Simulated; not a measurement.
**TiGa: levels along high-symmetry lines**

```yaml
crystal:
  lattice:
    - [2.79596, 0.00000, 0.00000]
    - [0.00000, 2.79596, 0.00000]
    - [0.00000, 0.00000, 3.95289]
  atoms:
    - { symbol: Ti, position: [0.50000, 0.50000, 0.50000] }
    - { symbol: Ga, position: [0.00000, 0.00000, 0.00000] }
```

Atoms are numbered in the order listed.

Structure from Materials Project entry mp-2767 (possibly hypothetical), not relaxed further.

Spin polarisation is left out, and whether a magnetic state lies lower isn't shown here.

All numbers below come from an electronic-structure code, DFT, r2SCAN, all-electron LAPW, scalar-relativistic.

Numerical set-up: a Γ-centred 15×15×10 k mesh, Fermi–Dirac smearing of 0.05 eV, basis error target 0.25 meV/atom, no spin polarisation.

Points in fractions of the reciprocal vectors of this cell: Γ (0, 0, 0), X (0, 0.5, 0), M (0.5, 0.5, 0), Z (0, 0, 0.5), R (0, 0.5, 0.5), A (0.5, 0.5, 0.5). The path joins them by straight lines in the order Γ–X–M–Γ–Z–R–A–Z–X; legs that retrace an earlier one aren't tabulated. Energies are in eV from the Fermi level.

**Question.** Is there a gap?

**Answer.** none: with an odd electron count and no spin polarisation the bands can't all be full, a metal in this set-up (spin order or a larger cell could open a gap).

**Question.** List the levels between -20 and 2 eV at the symmetry points.

**Answer.** 
Γ: -15.34, -15.16, -14.95 (×2), -14.90, -10.90, -1.78, -1.07, -0.62
X: -15.21, -15.12, -15.03, -14.93, -14.90, -6.17, -5.30, -2.05, -0.46, 1.90
M: -15.28, -15.13 (×2), -14.93, -14.76, -4.09, -1.09 (×2), 0.21 (×2), 0.32
Z: -15.34, -15.13, -14.95 (×2), -14.90, -9.41, -5.97, -1.00, 0.73, 1.81 (×2)
R: -15.20, -15.16, -15.04, -14.94, -14.88, -6.40, -3.62, -1.71, -1.08, 1.87
A: -15.25, -15.10 (×2), -14.88, -14.76, -2.98, -2.89 (×2), -0.25

Timing: the run behind this (2 atoms in its input) took 66 s of wall time on one thread (processor not recorded). The program was a development build.
